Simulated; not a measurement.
Trial inputs on WI2O2

All trials start from this input:

```yaml
crystal:
  lattice:
    - [-1.8742, 1.95245, 8.31415]
    - [1.8742, -1.95245, 8.31415]
    - [1.8742, 1.95245, -8.31415]
  atoms:
    - { symbol: W, position: [0.0, 0.0, 0.0] }
    - { symbol: I, position: [0.16072, 0.16072, 0.0] }
    - { symbol: I, position: [0.83928, 0.83928, 0.0] }
    - { symbol: O, position: [0.5, 0.0, 0.5] }
    - { symbol: O, position: [0.0, 0.5, 0.5] }
basis:
  ecutwfc: 420
kpoints:
  mp_grid: { grid: [6, 6, 6] }
hamiltonian:
  xc: pbe
scf:
  occupations: { method: gaussian, width: 0.1 }
output:
  forces: true
  stress: true
  eigenvalues: true
```

Command:

```bash
dft run input.yaml --threads 1 --pin off --max-ram 1331MiB --backend cpu --events-out ev --progress --plain --runs-dir out
```

The run converges in 9 SCF iterations on 46 irreducible k-points: pressure 1.93 GPa, largest force 0.399 eV/Å, no gap.

The inputs are trials, many of them unsound on purpose. Their numbers show the effect of the settings and aren't properties of the material. Each trial's input is given as a difference from the reference's; energies are extrapolated to zero smearing where there is one, and pressure is positive in compression. Charged cells sit in a uniform background, and their pressures hang on that convention.

Trial 1:

```diff
 kpoints:
-  mp_grid: { grid: [6, 6, 6] }
+  mp_grid: { kspacing: 1.1 }
 scf:
+  n_extra_bands: 30
+  mixing:
+    algorithm: broyden
+    beta: 0.49
+    ndim: 2
+    preconditioner: kerker_dos
+  max_iter: 60
```

The run converges in 12 SCF iterations on 8 irreducible k-points: energy 22.3 meV per atom below the reference, pressure 1.56 GPa, largest force 0.412 eV/Å, no gap.

Trial 2:

```diff
 kpoints:
-  mp_grid: { grid: [6, 6, 6] }
+  mp_grid: { grid: [1, 4, 3] }
```

The run converges in 8 SCF iterations on 7 irreducible k-points: energy 40.6 meV per atom above the reference, pressure 2.33 GPa, largest force 0.471 eV/Å. It warns that the mesh lowers the symmetry.

Trial 3 (origin moved):

```diff
 crystal:
   atoms:
-    - { symbol: W, position: [0.0, 0.0, 0.0] }
-    - { symbol: I, position: [0.16072, 0.16072, 0.0] }
-    - { symbol: I, position: [0.83928, 0.83928, 0.0] }
-    - { symbol: O, position: [0.5, 0.0, 0.5] }
-    - { symbol: O, position: [0.0, 0.5, 0.5] }
+    - { symbol: W, position: [0.35, 0.075, 0.144] }
+    - { symbol: I, position: [0.51072, 0.23572, 0.144] }
+    - { symbol: I, position: [1.18928, 0.91428, 0.144] }
+    - { symbol: O, position: [0.85, 0.075, 0.644] }
+    - { symbol: O, position: [0.35, 0.575, 0.644] }
 basis:
-  ecutwfc: 420
+  ecutwfc: 360
 kpoints:
-  mp_grid: { grid: [6, 6, 6] }
+  mp_grid: { grid: [2, 2, 2] }
 hamiltonian:
-  xc: pbe
+  xc: revpbe
 scf:
-  occupations: { method: gaussian, width: 0.1 }
+  occupations: { method: cold, width: 0.023 }
```

The run converges in 15 SCF iterations on 5 irreducible k-points: pressure 5.10 GPa, largest force 0.187 eV/Å, gap on the sampled k-points 0.04 eV (the reference is a metal, so it comes from the sampling or the changed settings). It warns that the cutoff lies under the recommended one, 420 eV for these potentials. Forces of revPBE on these PAW sets can be off by 10 %.

Trial 4:

```diff
 basis:
-  ecutwfc: 420
+  ecutwfc: "21 Ry"
 kpoints:
-  mp_grid: { grid: [6, 6, 6] }
+  mp_grid: { grid: [2, 1, 5], shift: [0, 0, 0.5] }
```

The run converges in 9 SCF iterations on 6 irreducible k-points: energy 412 meV per atom above the reference, pressure 2.40 GPa, largest force 0.411 eV/Å. It warns that the cutoff lies under the recommended one, 420 eV for these potentials; that the mesh lowers the symmetry.

Trial 5:

```diff
 crystal:
   lattice:
-    - [-1.8742, 1.95245, 8.31415]
-    - [1.8742, -1.95245, 8.31415]
-    - [1.8742, 1.95245, -8.31415]
+    - [-1.8443651201, 1.9213694796, 8.1817993082]
+    - [1.8443651201, -1.9213694796, 8.1817993082]
+    - [1.8443651201, 1.9213694796, -8.1817993082]
+total_charge: 0.1
 basis:
-  ecutwfc: 420
+  ecutwfc: "0.4 keV"
 scf:
+  n_extra_bands: 20
+  max_iter: 80
```

The program refuses the input:

```text
Error: YAML parse error: error: line 14 column 12: unknown unit factor `keV`
```

Trial 6:

```diff
 kpoints:
-  mp_grid: { grid: [6, 6, 6] }
+  mp_grid: { kspacing: 0.67 }
```

The run converges in 8 SCF iterations on 18 irreducible k-points: energy 17.4 meV per atom below the reference, pressure 1.71 GPa, largest force 0.528 eV/Å, no gap.

Trial 7:

```diff
 kpoints:
-  mp_grid: { grid: [6, 6, 6] }
+  mp_grid: { kspacing: 0.71 }
 scf:
-  occupations: { method: gaussian, width: 0.1 }
+  occupations: { method: methfessel_paxton }
+magnetization:
+  spin_polarized: true
```

The run converges in 15 SCF iterations on 18 irreducible k-points: energy 17.2 meV per atom below the reference, pressure 1.71 GPa, largest force 0.528 eV/Å, no gap, cell moment 0.00 μB. It warns that no starting moments were given; that the state wasn't tested for a lower one.

Wall times with 5 atoms in the input, where recorded: revPBE single point, 3.9 s; PBE single point (6 runs), 2.8 to 29 s each. They ran on one thread (processor not recorded). This isn't a like-for-like benchmark. The program was a development build.
